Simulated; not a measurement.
Stress against strain in PbS

```xyz
4
Lattice="2.9405 -2.9000 0.0000 2.9405 2.9000 0.0000 -1.0800 0.0000 11.7093" Properties=species:S:1:pos:R:3 pbc="T T T"
Pb    3.8740    0.0000    7.4516
Pb    0.9270    0.0000    4.2577
S     0.9319    0.0000    7.0092
S     3.8690    0.0000    4.7001
```

Atoms are numbered in the order listed.

The cell is COD entry 2106944, as deposited and not checked against the literature; nothing was relaxed.

Spin–orbit coupling is left out, though it moves levels of the heavy atoms by tenths of an eV or more.

Theory: DFT, PBE, all-electron LAPW, scalar-relativistic.

Sampling and basis: a Γ-centred 7×7×3 k mesh, Fermi–Dirac smearing of 0.01 eV, basis error target 0.5 meV/atom, no spin polarisation.

The strain is applied along the Cartesian axes of the cell as listed (the other components stay zero). Fractional coordinates are held (clamped ions).

σ is the change of stress from the unstrained cell, whose pressure is 0.27 GPa (positive in compression); in σ tension is positive, so slopes are stress–strain coefficients at that pressure.

Only quantities that a quadratic follows smoothly over the whole series are listed; rougher ones are left out.

```
εxx = εyy  σzz (GPa)  σxx (GPa)
  -0.0300      -0.78      -2.79
  -0.0200      -0.49      -1.75
   0.0000       0.00       0.00
   0.0100       0.21       0.73
   0.0200       0.39       1.38
   0.0300       0.56       1.95
```

Question: Fit the series and read off the stiffness at zero strain.

Answer: Least-squares fits y = p0 + p1 x + p2 x² to the rows give σzz (GPa): p1 = 22.2, p2 = -120; σxx (GPa): p1 = 78.7, p2 = -460. So C13 + C23 = 22 GPa and C11 + C12 = 79 GPa, for these axes.

Question: One run, at εxx = εyy = -0.0100, is withheld. Predict its row.

Answer: The fits give -0.23, -0.84; the run gave -0.23, -0.83.

Time and hardware: 7 timed runs behind this (inputs of 4 atoms) took 66 s to 5.1 min of wall time each (median 73 s), on one thread of Arm Neoverse V2 or Intel Xeon Platinum 8488C (Sapphire Rapids). Launch command: `dft run input.yaml --threads 1 --pin off --max-ram 4096MiB --backend cpu --events-out ev --progress --plain --runs-dir out`. The hosts were shared with other jobs. The program was a development build.
